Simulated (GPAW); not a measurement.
# GeSe (Fm-3m) in GPAW: a series of runs

One crystal, GeSe, is run at these levels: PBE, LDA; tasks: dielectric tensor, band structure.

Everything below comes from runs of GPAW 26.7.0. Logs are shortened: lines on timing, memory, paths and dates and some standing lists are left out, and cuts for length are marked. The log counts tension as positive stress, the text compression.

### 1 Starting point

The structure is cubic, space group Fm-3m (No. 225). Conventional cell: a = 5.617 Å, b = 5.617 Å, c = 5.617 Å, α = 90.00°, β = 90.00°, γ = 90.00°. Around Se (site symmetry m-3m) lie 6 Ge at 2.81 Å. Around Ge (site symmetry m-3m) lie 6 Se at 2.81 Å.

Measurements of this composition are mostly on another form, of space group No. 62.

### 2 Dielectric tensor, PBE

File run.py:

```python
import numpy as np
from ase import Atoms
from ase.dft.bandgap import bandgap
from ase.io import write
from gpaw import GPAW, PW
from gpaw.response.df import DielectricFunction

atoms = Atoms(['Se', 'Ge'],
              cell=[[0.0, 2.8084536552, 2.8084536552],
                    [2.8084536552, 0.0, 2.8084536552],
                    [2.8084536552, 2.8084536552, 0.0]],
              scaled_positions=[[0.5, 0.5, 0.5],
                                [0.0, 0.0, 0.0]],
              pbc=True)

calc = GPAW(mode=PW(450),
            xc='PBE',
            kpts={'size': (7, 7, 7), 'gamma': True},
            occupations={'name': 'fermi-dirac', 'width': 0.001},
            nbands=13,
            convergence={'density': 1e-06},
            maxiter=150,
            txt='gpaw.txt')
atoms.calc = calc
energy = atoms.get_potential_energy()
calc.write('gs.gpw')
write('result.traj', atoms)
print(f'Energy: {energy:.6f} eV')
print('Fermi level:', round(calc.get_fermi_level(), 4), 'eV')
print(f'Gap: {bandgap(calc)[0]:.4f} eV, direct: {bandgap(calc, direct=True)[0]:.4f} eV')

for size in [(15, 15, 15), (21, 21, 21)]:
    name = 'x'.join(str(n) for n in size)
    dense = calc.fixed_density(kpts={'size': size, 'gamma': True},
                               nbands=31, convergence={'bands': 25, 'eigenstates': 1e-7},
                               update_fermi_level=True, txt=f'dense-{name}.txt')
    dense.write(f'{name}.gpw', mode='all')
    df = DielectricFunction(f'{name}.gpw', frequencies=np.array([0.0]), hilbert=False, eta=0.001,
                            ecut=80, nbands=25, intraband=False, txt=f'df-{name}.txt')
    for xc in ['RPA', 'ALDA_X', 'LR0.1']:
        for direction in ['x', 'y', 'z', [0, 1, 1], [1, 0, 1], [1, 1, 0]]:
            e0, e = df.get_macroscopic_dielectric_constant(xc=xc, direction=direction)
            print(f'{name} {xc} {direction}: {e0:.4f} without, {e:.4f} with local fields')
```

Potentials or basis: GPAW PAW data sets (gpaw-data 1.2.1), pw.

Launch:

```console
$ OMP_NUM_THREADS=1 python run.py
```

gpaw.txt:

```text
__  _  _
 | _ |_)|_||  |
 |__||  | ||/\| - 26.7.0

Input parameters:
  mode=PW(ecut=450.00000000000006),
  convergence={'density': 1e-06},
  kpts=MonkhorstPack(size=(7, 7, 7), gamma=True),
  maxiter=150,
  nbands=13,
  occupations=Occupations(name='fermi-dirac', width=0.001),
  xc=XC(name='PBE')

Diagonalizing LCAO Hamiltonian
Converting LCAO to pw mode

                Se

       Ge

Atoms  # Å, Bohr magnetons
|   | symbol |        x |        y |        z |    initial magnetic moments |
|---|--------|----------|----------|----------|-----------------------------|
| 0 |     Se | 2.808454 | 2.808454 | 2.808454 | ( 0.0000,  0.0000,  0.0000) |
| 1 |     Ge | 0.000000 | 0.000000 | 0.000000 | ( 0.0000,  0.0000,  0.0000) |

Unit cell  # Å
| periodic |        x |        y |        z |  lengths |    angles |
|----------|----------|----------|----------|----------|-----------|
|      yes | 0.000000 | 2.808454 | 2.808454 | 3.971753 | 60.000000 |
|      yes | 2.808454 | 0.000000 | 2.808454 | 3.971753 | 60.000000 |
|      yes | 2.808454 | 2.808454 | 0.000000 | 3.971753 | 60.000000 |

Number of symmetries: 48
Symmetry operations  # r_c * U_cc + t_c -> r_c
|    | kind |            matrix            |
|----|------|------------------------------|
|  0 |  σ   |  1, 0, 0,  1, 0,-1,  1,-1, 0 |
|  1 |  C2  |  1, 0, 0,  1,-1, 0,  1, 0,-1 |
|  2 |  E   |  1, 0, 0,  0, 1, 0,  0, 0, 1 |
|  3 |  σ   |  1, 0, 0,  0, 0, 1,  0, 1, 0 |
|  4 |  C4  |  1, 0,-1,  1, 0, 0,  1,-1, 0 |
|  5 |  S6  |  1, 0,-1,  1,-1, 0,  1, 0, 0 |
|  6 |  σ   |  1, 0,-1,  0, 1,-1,  0, 0,-1 |
|  7 |  C3  |  1, 0,-1,  0, 0,-1,  0, 1,-1 |
|  8 |  S6  |  1,-1, 0,  1, 0, 0,  1, 0,-1 |
|  9 |  C4  |  1,-1, 0,  1, 0,-1,  1, 0, 0 |
| 10 |  C3  |  1,-1, 0,  0,-1, 1,  0,-1, 0 |
| 11 |  σ   |  1,-1, 0,  0,-1, 0,  0,-1, 1 |
| 12 |  σ   |  0, 1, 0,  1, 0, 0,  0, 0, 1 |
| 13 |  C4  |  0, 1, 0,  0, 1,-1, -1, 1, 0 |
| 14 |  C3  |  0, 1, 0,  0, 0, 1,  1, 0, 0 |
| 15 |  S6  |  0, 1, 0, -1, 1, 0,  0, 1,-1 |
| 16 |  C2  |  0, 1,-1,  1, 0,-1,  0, 0,-1 |
| 17 |  σ   |  0, 1,-1,  0, 1, 0, -1, 1, 0 |
| 18 |  S4  |  0, 1,-1,  0, 0,-1,  1, 0,-1 |
| 19 |  C4  |  0, 1,-1, -1, 1, 0,  0, 1, 0 |
| 20 |  C3  |  0, 0, 1,  1, 0, 0,  0, 1, 0 |
| 21 |  σ   |  0, 0, 1,  0, 1, 0,  1, 0, 0 |
| 22 |  S6  |  0, 0, 1,  0,-1, 1, -1, 0, 1 |
| 23 |  C4  |  0, 0, 1, -1, 0, 1,  0,-1, 1 |
| 24 |  S4  |  0, 0,-1,  1, 0,-1,  0, 1,-1 |
| 25 |  C3  |  0, 0,-1,  0, 1,-1,  1, 0,-1 |
| 26 |  C2  |  0, 0,-1,  0,-1, 0, -1, 0, 0 |
| 27 |  S6  |  0, 0,-1, -1, 0, 0,  0,-1, 0 |
| 28 |  S4  |  0,-1, 1,  1,-1, 0,  0,-1, 0 |
| 29 |  C4  |  0,-1, 1,  0, 0, 1, -1, 0, 1 |
| 30 |  C2  |  0,-1, 1,  0,-1, 0,  1,-1, 0 |
| 31 |  σ   |  0,-1, 1, -1, 0, 1,  0, 0, 1 |
| 32 |  C3  |  0,-1, 0,  1,-1, 0,  0,-1, 1 |
| 33 |  S6  |  0,-1, 0,  0, 0,-1, -1, 0, 0 |
| 34 |  S4  |  0,-1, 0,  0,-1, 1,  1,-1, 0 |
| 35 |  C2  |  0,-1, 0, -1, 0, 0,  0, 0,-1 |
| 36 |  C2  | -1, 1, 0,  0, 1, 0,  0, 1,-1 |
| 37 |  S6  | -1, 1, 0,  0, 1,-1,  0, 1, 0 |
| 38 |  S4  | -1, 1, 0, -1, 0, 1, -1, 0, 0 |
| 39 |  C3  | -1, 1, 0, -1, 0, 0, -1, 0, 1 |
| 40 |  S6  | -1, 0, 1,  0, 0, 1,  0,-1, 1 |
| 41 |  C2  | -1, 0, 1,  0,-1, 1,  0, 0, 1 |
| 42 |  C3  | -1, 0, 1, -1, 1, 0, -1, 0, 0 |
| 43 |  S4  | -1, 0, 1, -1, 0, 0, -1, 1, 0 |
| 44 |  C2  | -1, 0, 0,  0, 0,-1,  0,-1, 0 |
| 45 |  i   | -1, 0, 0,  0,-1, 0,  0, 0,-1 |
| 46 |  σ   | -1, 0, 0, -1, 1, 0, -1, 0, 1 |
| 47 |  C2  | -1, 0, 0, -1, 0, 1, -1, 1, 0 |

BZ-sampling:
  Number of BZ points: 343
  Number of IBZ points: 20

  Monkhorst-Pack size: [7, 7, 7]
  Monkhorst-Pack shift: [0, 0, 0]

K-points  # in reciprocal-cell coordinates
|     |                                coordinates |     weight |
|-----|--------------------------------------------|------------|
|   0 | (  0.00000000,   0.00000000,   0.00000000) | 0.00291545 |
|   1 | (  0.14285714,   0.14285714,   0.00000000) | 0.01749271 |
|   2 | (  0.14285714,   0.14285714,   0.14285714) | 0.02332362 |
|   3 | (  0.28571429,   0.14285714,   0.14285714) | 0.03498542 |
|   4 | (  0.28571429,   0.28571429,   0.00000000) | 0.01749271 |
|   5 | (  0.28571429,   0.28571429,   0.14285714) | 0.06997085 |
|   6 | (  0.28571429,   0.28571429,   0.28571429) | 0.02332362 |
|   7 | (  0.42857143,  -0.28571429,  -0.28571429) | 0.03498542 |
|   8 | (  0.42857143,   0.28571429,  -0.42857143) | 0.13994169 |
|   9 | (  0.42857143,   0.28571429,  -0.28571429) | 0.06997085 |
| ... |                                            |            |
|  19 | (  0.42857143,   0.42857143,   0.42857143) | 0.02332362 |

Plane wave coefficients: 975
Cutoff: 450.00000000000006 eV

Spin-components: 1 (collinear spins)
Bands:           13
Projectors:      10
Spin-degeneracy: 2
Datatype:        complex128

Parallelization:
  kpt:    1
  domain: 1
  band:   1

Density:
  Valence electrons: 10.0
  Components: 1
  Grid points: [20 20 20]
  Charge: 0.0  # |e|

Potential:
  Grid points: [20 20 20]

species:
  Se:
    name:    Selenium
    Z:       34.0
    valence: 6
    core:    28
    charge:  0.0  # [|e|]
    compensation charges:
      type: gauss
      rc: 0.27  # [Å]
      lmax: 2
    cutoffs:
      filter: 1.77  # [Å]
      core: 2.67  # [Å]
    projectors
    | kind |    occ | energy [eV] | rcut [Å] |
    |------|--------|-------------|----------|
    |   4s |  2.000 |     -17.277 |    0.847 |
    |   4p |  4.000 |      -6.512 |    1.005 |
    |    s |        |       9.935 |    0.847 |
    |    p |        |      20.699 |    1.005 |
    |    d |        |       0.000 |    0.847 |

    Using partial waves for Se as LCAO basis

  Ge:
    name:    Germanium
    Z:       32.0
    valence: 4
    core:    28
    charge:  0.0  # [|e|]
    compensation charges:
      type: gauss
      rc: 0.32  # [Å]
      lmax: 2
    cutoffs:
      filter: 1.77  # [Å]
      core: 3.42  # [Å]
    projectors
    | kind |    occ | energy [eV] | rcut [Å] |
    |------|--------|-------------|----------|
    |   4s |  2.000 |     -11.726 |    1.005 |
    |   4p |  2.000 |      -3.896 |    1.005 |
    |    s |        |      15.485 |    1.005 |
    |    p |        |      23.315 |    1.005 |
    |    d |        |       0.000 |    1.005 |

    Using partial waves for Ge as LCAO basis

Reference energy: -123201.169983  # eV

eigensolver:
  PPCG
  Converge bands: occupied
  niter=2

density mixing:
  MSR1-Mixer
  Pratt-step length: 0.05
  Maximum mixing coefficient: 0.75
  Old densities: 10
  SVD Regularization: 0.005
  Good broyden scale: 1.0
  Trust region scale: 1.0
  Backstep threshold: 4.0
  History deletion threshold: 6.0
  Fourier metric: weight=20.0, sigma=0.015

occupation numbers:
  Fermi-Dirac:
    width: 0.0010  # eV

poisson solver:
  ecut: 3600.0000000000005  # eV

xc functional:
  name: PBE with 2 nearest neighbor stencil

convergence criteria:
- Maximum integral of absolute [dens]ity change: 1e-06 electrons / valence electron
- Maximum [total energy] change in last 3 cyles: 0.0005 eV / valence electron
- Maximum integral of absolute [eigenst]ate change: 4e-08 eV^2 / valence electron
maximum number of iterations: 150

SCF iterations
|iter     | |      energy | eigst |  dens |
|---------|-|-------------|-------|-------|
|iter:   1| |   -8.521689 | -0.63 |       |
|iter:   2| |   -8.502970 | -2.86 | -1.13 |
|iter:   3| |   -8.443081 | -2.69 | -1.18 |
|iter:   4| |   -8.444778 | -4.32 | -1.79 |
|iter:   5| |   -8.445144c| -4.80 | -2.17 |
|iter:   6| |   -8.445144c| -6.19 | -3.21 |
|iter:   7| |   -8.445144c| -7.57c| -3.96 |
|iter:   8| |   -8.445144c| -7.63c| -4.49 |
|iter:   9| |   -8.445144c| -8.90c| -5.78 |
|iter:  10| |   -8.445144c| -9.55c| -6.12c|

Converged in 10 steps
Energy contributions relative to reference atoms: (reference = -123201.169983)

Energy contributions:
  Kinetic:          12.687592
  Coulomb:         -12.735335
  Zero:             -0.050182
  External:          0.000000
  Xc:               -8.347219
  Entropy:          -0.000000
  Spinorbit:         0.000000
  ----------------------------
  Free energy:      -8.445144
  Extrapolated:     -8.445144

dipole moment: (-18.451681, -18.451681, -18.451681)  # |e|*Ang

Fermi level: 7.255
Eigenvalues  # (at kpt = [0.000, 0.000, 0.000])
| band index |      eig [eV] | occ [0-2] |
|------------|---------------|-----------|
|          0 |        -8.052 |     2.000 |
|          1 |         1.385 |     2.000 |
|          2 |         4.539 |     2.000 |
|          3 |         4.539 |     2.000 |
|          4 |         4.539 |     2.000 |
|          5 |        10.949 |     0.000 |
|          6 |        10.949 |     0.000 |
|          7 |        10.949 |     0.000 |
|          8 |        12.853 |     0.000 |
|          9 |        12.853 |     0.000 |
|         10 |        12.853 |     0.000 |
|         11 |        15.216 |     0.000 |
|         12 |        15.217 |     0.000 |

Gap: 0.831 eV
Transition (v -> c):
  (s=0, k=19, n=4, [0.43, 0.43, 0.43]) -> (s=0, k=19, n=5, [0.43, 0.43, 0.43])
No difference between direct/indirect transitions
# Writing to gs.gpw (mode='')
```

Wall time 2.4 min (1 thread of Intel Xeon Platinum 8488C (Sapphire Rapids), shared host); peak memory 0.93 GiB.

Results:

```
Free energy : -8.4451 eV
```

Caveat: the dielectric constant isn't converged in the k mesh; this odd mesh misses L, where the gap lies, so gap, dielectric constants and Born charges aren't listed; the long-wavelength limit can be off by a per cent or two.

[end of part 1 of 2]
